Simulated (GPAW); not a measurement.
# Ge (P6_3/mmc) in GPAW: a series of runs, part 2 of 2

GPAW 26.7.0. Earlier steps stand in the parts before.

## Step 5: Relaxation of cell and atoms, PBEsol, target pressure 5 GPa, at which the enthalpy is minimised

run.py reads:

```python
from ase import Atoms
from ase.filters import FrechetCellFilter
from ase.io import write
from ase.optimize import BFGS
from ase.units import GPa
from gpaw import GPAW, PW, setup_paths

setup_paths.insert(0, '.')

atoms = Atoms(['Ge', 'Ge', 'Ge', 'Ge'],
              cell=[[3.9975858431, 0.0, 0.0],
                    [-1.9987929216, 3.462010894, 0.0],
                    [0.0, 0.0, 6.59937795]],
              scaled_positions=[[0.3333333333, 0.6666666667, 0.93709875],
                                [0.6666666667, 0.3333333333, 0.43709875],
                                [0.3333333333, 0.6666666667, 0.56290125],
                                [0.6666666667, 0.3333333333, 0.06290125]],
              pbc=True)

calc = GPAW(mode=PW(600),
            xc='PBEsol',
            kpts={'size': (7, 7, 4), 'gamma': True},
            occupations={'name': 'fermi-dirac', 'width': 0.05},
            nbands=18,
            convergence={'density': 1e-05, 'forces': 0.0001},
            maxiter=150,
            txt='gpaw.txt')
atoms.calc = calc
opt = BFGS(FrechetCellFilter(atoms, scalar_pressure=5 * GPa), trajectory='relax.traj', logfile='-')
done = opt.run(fmax=0.02, steps=60)
calc.write('gs.gpw')
write('result.traj', atoms)
print('Converged:', done)
print('Cell:', atoms.cell.cellpar().round(4))
print('Volume:', round(atoms.get_volume(), 4))
print(atoms.get_scaled_positions().round(5))
```

Potentials or basis: PAW data sets generated in the run's folder for this functional, pw.

Launch:

```
> gpaw-setup -f PBEsol Ge
> OMP_NUM_THREADS=1 python run.py
```

gpaw.txt:

```text
__  _  _
 | _ |_)|_||  |
 |__||  | ||/\| - 26.7.0

Input parameters:
  mode=PW(ecut=600.0),
  convergence={'density': 1e-05, 'forces': 0.0001},
  kpts=MonkhorstPack(size=(7, 7, 4), gamma=True),
  maxiter=150,
  nbands=18,
  occupations=Occupations(name='fermi-dirac', width=0.05),
  xc=XC(name='PBEsol')

Diagonalizing LCAO Hamiltonian
Converting LCAO to pw mode

        Ge

        Ge
            Ge

            Ge

Atoms  # Å, Bohr magnetons
|   | symbol |         x |        y |        z |    initial magnetic moments |
|---|--------|-----------|----------|----------|-----------------------------|
| 0 |     Ge | -0.000000 | 2.308007 | 6.184269 | ( 0.0000,  0.0000,  0.0000) |
| 1 |     Ge |  1.998793 | 1.154004 | 2.884580 | ( 0.0000,  0.0000,  0.0000) |
| 2 |     Ge | -0.000000 | 2.308007 | 3.714798 | ( 0.0000,  0.0000,  0.0000) |
| 3 |     Ge |  1.998793 | 1.154004 | 0.415109 | ( 0.0000,  0.0000,  0.0000) |

Unit cell  # Å
| periodic |         x |        y |        z |  lengths |     angles |
|----------|-----------|----------|----------|----------|------------|
|      yes |  3.997586 | 0.000000 | 0.000000 | 3.997586 |  90.000000 |
|      yes | -1.998793 | 3.462011 | 0.000000 | 3.997586 |  90.000000 |
|      yes |  0.000000 | 0.000000 | 6.599378 | 6.599378 | 120.000000 |

Number of symmetries: 12
Symmetry operations  # r_c * U_cc + t_c -> r_c
|    | kind |            matrix            |
|----|------|------------------------------|
|  0 |  σ   |  1, 1, 0,  0,-1, 0,  0, 0, 1 |
|  1 |  S6  |  1, 1, 0, -1, 0, 0,  0, 0,-1 |
|  2 |  E   |  1, 0, 0,  0, 1, 0,  0, 0, 1 |
|  3 |  C2  |  1, 0, 0, -1,-1, 0,  0, 0,-1 |
|  4 |  C2  |  0, 1, 0,  1, 0, 0,  0, 0,-1 |
|  5 |  C3  |  0, 1, 0, -1,-1, 0,  0, 0, 1 |
|  6 |  S6  |  0,-1, 0,  1, 1, 0,  0, 0,-1 |
|  7 |  σ   |  0,-1, 0, -1, 0, 0,  0, 0, 1 |
|  8 |  σ   | -1, 0, 0,  1, 1, 0,  0, 0, 1 |
[... 151 lines left out ...]
|          4 |         4.323 |     2.000 |
|          5 |         5.647 |     1.936 |
[... 8 lines left out ...]
|         14 |        10.348 |     0.000 |
|         15 |        11.776 |     0.000 |
|        ... |               |           |
|         17 |        13.090 |     0.000 |

[... 259 lines left out ...]
|----------|-----------|----------|-----------|----------|------------|
|      yes |  3.914326 | 0.000000 |  0.000000 | 3.914326 |  90.000000 |
|      yes | -1.957163 | 3.389905 | -0.000000 | 3.914326 |  90.000000 |
|      yes |  0.000000 | 0.000000 |  6.446697 | 6.446697 | 120.000000 |

Number of symmetries: 12
Symmetry operations  # r_c * U_cc + t_c -> r_c
|    | kind |            matrix            |
|----|------|------------------------------|
|  0 |  σ   |  1, 1, 0,  0,-1, 0,  0, 0, 1 |
|  1 |  S6  |  1, 1, 0, -1, 0, 0,  0, 0,-1 |
|  2 |  E   |  1, 0, 0,  0, 1, 0,  0, 0, 1 |
|  3 |  C2  |  1, 0, 0, -1,-1, 0,  0, 0,-1 |
|  4 |  C2  |  0, 1, 0,  1, 0, 0,  0, 0,-1 |
|  5 |  C3  |  0, 1, 0, -1,-1, 0,  0, 0, 1 |
|  6 |  S6  |  0,-1, 0,  1, 1, 0,  0, 0,-1 |
|  7 |  σ   |  0,-1, 0, -1, 0, 0,  0, 0, 1 |
|  8 |  σ   | -1, 0, 0,  1, 1, 0,  0, 0, 1 |
[... 112 lines left out ...]
SCF iterations
|iter     | |      energy | eigst |  dens |force |
|---------|-|-------------|-------|-------|------|
|iter:   1| |  -19.711891 | -1.22 |       |      |
|iter:   2| |  -19.690422 | -3.78 | -1.31 |      |
|iter:   3| |  -19.532292 | -2.65 | -1.34 |      |
|iter:   4| |  -19.525022 | -3.52 | -2.04 |      |
|iter:   5| |  -19.524826c| -4.68 | -2.53 |      |
|iter:   6| |  -19.524828c| -6.54 | -3.69 |      |
|iter:   7| |  -19.524828c| -7.79c| -4.16 |      |
|iter:   8| |  -19.524828c| -8.26c| -4.91 |      |
|iter:   9| |  -19.524828c| -9.36c| -5.83c|      |
|iter:  10| |  -19.524828c|-10.02c| -6.31c|-5.18c|

Converged in 10 steps
Energy contributions relative to reference atoms: (reference = -228223.039753)

Energy contributions:
  Kinetic:          64.644037
  Coulomb:         -56.919229
  Zero:             -0.003835
  External:          0.000000
  Xc:              -27.245066
  Entropy:          -0.001471
  Spinorbit:         0.000000
  ----------------------------
  Free energy:     -19.525564
  Extrapolated:    -19.524828
[... 52 lines left out ...]
Atoms  # Å, Bohr magnetons
|   | symbol |         x |        y |        z |    initial magnetic moments |
|---|--------|-----------|----------|----------|-----------------------------|
| 0 |     Ge | -0.000000 | 2.264887 | 6.055791 | ( 0.0000,  0.0000,  0.0000) |
| 1 |     Ge |  1.961450 | 1.132444 | 2.824565 | ( 0.0000,  0.0000,  0.0000) |
| 2 |     Ge | -0.000000 | 2.264887 | 3.637886 | ( 0.0000,  0.0000,  0.0000) |
| 3 |     Ge |  1.961450 | 1.132444 | 0.406661 | ( 0.0000,  0.0000,  0.0000) |

Unit cell  # Å
| periodic |         x |        y |         z |  lengths |     angles |
|----------|-----------|----------|-----------|----------|------------|
|      yes |  3.922900 | 0.000000 |  0.000000 | 3.922900 |  90.000000 |
|      yes | -1.961450 | 3.397331 | -0.000000 | 3.922900 |  90.000000 |
|      yes |  0.000000 | 0.000000 |  6.462452 | 6.462452 | 120.000000 |

Number of symmetries: 12
Symmetry operations  # r_c * U_cc + t_c -> r_c
|    | kind |            matrix            |
|----|------|------------------------------|
|  0 |  σ   |  1, 1, 0,  0,-1, 0,  0, 0, 1 |
|  1 |  S6  |  1, 1, 0, -1, 0, 0,  0, 0,-1 |
|  2 |  E   |  1, 0, 0,  0, 1, 0,  0, 0, 1 |
|  3 |  C2  |  1, 0, 0, -1,-1, 0,  0, 0,-1 |
|  4 |  C2  |  0, 1, 0,  1, 0, 0,  0, 0,-1 |
|  5 |  C3  |  0, 1, 0, -1,-1, 0,  0, 0, 1 |
|  6 |  S6  |  0,-1, 0,  1, 1, 0,  0, 0,-1 |
|  7 |  σ   |  0,-1, 0, -1, 0, 0,  0, 0, 1 |
|  8 |  σ   | -1, 0, 0,  1, 1, 0,  0, 0, 1 |
[... 173 lines left out ...]
Forces  # eV/Ang
|        x |        y |        z |
|----------|----------|----------|
|  0.00000 |  0.00000 |  0.00579 |  # Ge   0
|  0.00000 | -0.00000 |  0.00579 |  # Ge   1
|  0.00000 |  0.00000 | -0.00579 |  # Ge   2
| -0.00000 | -0.00000 | -0.00579 |  # Ge   3

# Writing to gs.gpw (mode='')
```

stdout:

```text
Step          Energy          fmax
BFGS:    0      -16.775362        0.719472
BFGS:    1      -16.793692        0.643054
BFGS:    2      -16.855993        0.086267
BFGS:    3      -16.857106        0.007960
Converged: True
Cell: [  3.9229   3.9229   6.4625  90.      90.     120.    ]
Volume: 86.1276
[[0.33333 0.66667 0.93707]
 [0.66667 0.33333 0.43707]
 [0.33333 0.66667 0.56293]
 [0.66667 0.33333 0.06293]]
```

What came out:

```
Free energy                                            : -19.5449 eV
Relaxed volume                                         : 21.53 Å³/atom
Relaxed cell                                           : a = 3.923 Å, b = 3.923 Å, c = 6.462 Å, α = 90.00°, β = 90.00°, γ = 120.00°
Space group after relaxing (to 0.05 Å)                 : P6_3/mmc (No. 194)
Energy change on relaxing (the enthalpy is what falls) : +20.2 meV/atom
Ionic steps                                            : 4
Pressure after relaxing                                : 5.0 GPa
Largest force after relaxing                           : 0.006 eV/Å
Band gap on the k mesh                                 : none (metal or under the smearing width)
```

Forces on the atoms (eV/Å):
```
Ge   0.000  0.000  0.006
Ge   0.000  0.000  0.006
Ge   0.000  0.000 -0.006
Ge   0.000  0.000 -0.006
```

The path:
| step | energy change (eV) | largest force (eV/Å) | pressure (GPa) | volume (Å³) |
| --- | --- | --- | --- | --- |
| 1 | 0.0000 | 0.0057 | 0.27 | 91.33 |
| 2 | 0.0022 | 0.0019 | 0.76 | 90.68 |
| 3 | 0.1000 | 0.0106 | 5.59 | 85.54 |
| 4 | 0.0807 | 0.0058 | 4.96 | 86.13 |

Final structure:
```
Ge
1.0
     3.92290    0.00000    0.00000
    -1.96145    3.39733    0.00000
     0.00000    0.00000    6.46245
Ge
4
Direct
  0.33333 0.66667 0.93707
  0.66667 0.33333 0.43707
  0.33333 0.66667 0.56293
  0.66667 0.33333 0.06293
```

Levels at points of the mesh, in eV from the Fermi level:
```csv
k point,band 6,band 7,band 8,band 9,band 10,band 11
"(0.00, 0.00, 0.00)",-0.30,-0.11,0.02,0.02,0.45,2.10
"(0.00, 0.00, 0.50)",-1.05,-1.05,-1.05,0.72,0.72,3.26
```

Caveat: the real-space grid changes only in steps as the cell moves.

## Step 6: Relaxation of cell and atoms, PBEsol, target pressure 10 GPa, at which the enthalpy is minimised

Edit run.py of step 5 so:

```diff
@@ -28,3 +28,3 @@
 atoms.calc = calc
-opt = BFGS(FrechetCellFilter(atoms, scalar_pressure=5 * GPa), trajectory='relax.traj', logfile='-')
+opt = BFGS(FrechetCellFilter(atoms, scalar_pressure=10 * GPa), trajectory='relax.traj', logfile='-')
 done = opt.run(fmax=0.02, steps=60)
```

Potentials or basis: PAW data sets generated in the run's folder for this functional, pw.

Launch:

```
> gpaw-setup -f PBEsol Ge
> OMP_NUM_THREADS=1 python run.py
```

Results (log left out):

```yaml
Free_energy: -19.3543 eV
Relaxed_volume: 20.50 Å³/atom
Relaxed_cell: a = 3.859 Å, b = 3.859 Å, c = 6.359 Å, α = 90.00°, β = 90.00°, γ = 120.00°
Space_group_after_relaxing_to_0.05_Å: P6_3/mmc (No. 194)
Energy_change_on_relaxing_the_enthalpy_is_what_falls: +67.9 meV/atom
Ionic_steps: 5
Pressure_after_relaxing: 10.0 GPa
Largest_force_after_relaxing: 0.006 eV/Å
Band_gap_on_the_k_mesh: none (metal or under the smearing width)
```

Forces in eV/Å, atoms in the order of the input:
```
Ge   0.000  0.000 -0.006
Ge   0.000  0.000 -0.006
Ge   0.000  0.000  0.006
Ge   0.000  0.000  0.006
```

Stress tensor (GPa, compression positive):
```
 9.94  0.00  0.00
 0.00  9.94  0.00
 0.00  0.00 10.11
```

The path:
```csv
step,energy change (eV),largest force (eV/Å),pressure (GPa),volume (Å³)
1,0.0000,0.0057,0.27,91.33
2,0.0067,0.0027,1.31,89.99
3,0.3634,0.0121,11.93,80.66
4,0.2629,0.0078,9.80,82.14
5,0.2715,0.0063,9.99,82.00
```

Final structure:
```xyz
4
Lattice="3.8588 0.0000 0.0000 -1.9294 3.3418 0.0000 0.0000 0.0000 6.3588" Properties=species:S:1:pos:R:3 pbc="T T T"
Ge    0.0000    2.2279    5.9582
Ge    1.9294    1.1139    2.7788
Ge    0.0000    2.2279    3.5799
Ge    1.9294    1.1139    0.4006
```

Levels at points of the mesh, in eV from the Fermi level:
```tsv
k point	band 4	band 5	band 6	band 7	band 8	band 9	band 10	band 11	band 12	band 13
(0.00, 0.00, 0.00)	-1.86	-1.86	-0.36	-0.01	-0.01	-0.01	0.88	2.04	2.04	2.70
(0.00, 0.00, 0.50)	-5.20	-1.15	-1.15	-1.15	-1.15	0.84	0.84	3.25	3.25	3.25
```

Caveat: the real-space grid changes only in steps as the cell moves.

## Step 7: The runs side by side

| task | cell | k mesh | cutoff (eV) | maxiter | convergence | optimizer | fmax | max steps | gap on the mesh (eV) | pressure (GPa) | largest force (eV/Å) |
| --- | --- | --- | --- | --- | --- | --- | --- | --- | --- | --- | --- |
| single point | as given | 6 × 6 × 4 | 450 | 120 | default | - | - | - | 0.07 | 0.3 | - |
| relaxation of cell and atoms | relaxed | 7 × 7 × 4 | 600 | 150 | density=1e-05 forces=0.0001 | BFGS | 0.02 eV/Å | 60 | 0.07 | 0.0 | 0.02 |
| relaxation of cell and atoms | relaxed to 2 GPa | 7 × 7 × 4 | 600 | 150 | density=1e-05 forces=0.0001 | BFGS | 0.02 eV/Å | 60 | none | 2.0 | 0.02 |
| relaxation of cell and atoms | relaxed to 5 GPa | 7 × 7 × 4 | 600 | 150 | density=1e-05 forces=0.0001 | BFGS | 0.02 eV/Å | 60 | none | 5.0 | 0.01 |
| relaxation of cell and atoms | relaxed to 10 GPa | 7 × 7 × 4 | 600 | 150 | density=1e-05 forces=0.0001 | BFGS | 0.02 eV/Å | 60 | none | 10.0 | 0.01 |

Alike in all rows: level PBEsol; potentials or basis PAW data sets generated in the run's folder for this functional, pw; no spin polarisation; smearing fermi-dirac 0.05 eV.

Caveats: the real-space grid changes only in steps as the cell moves (some runs); the cutoff is short for stress and forces, so pressures can be off by a GPa or more (some runs); an odd mesh through Γ misses points on the zone boundary, where band edges often lie (some runs).

Total energies depend on the potentials used, so only differences within one code and one set of settings carry meaning.
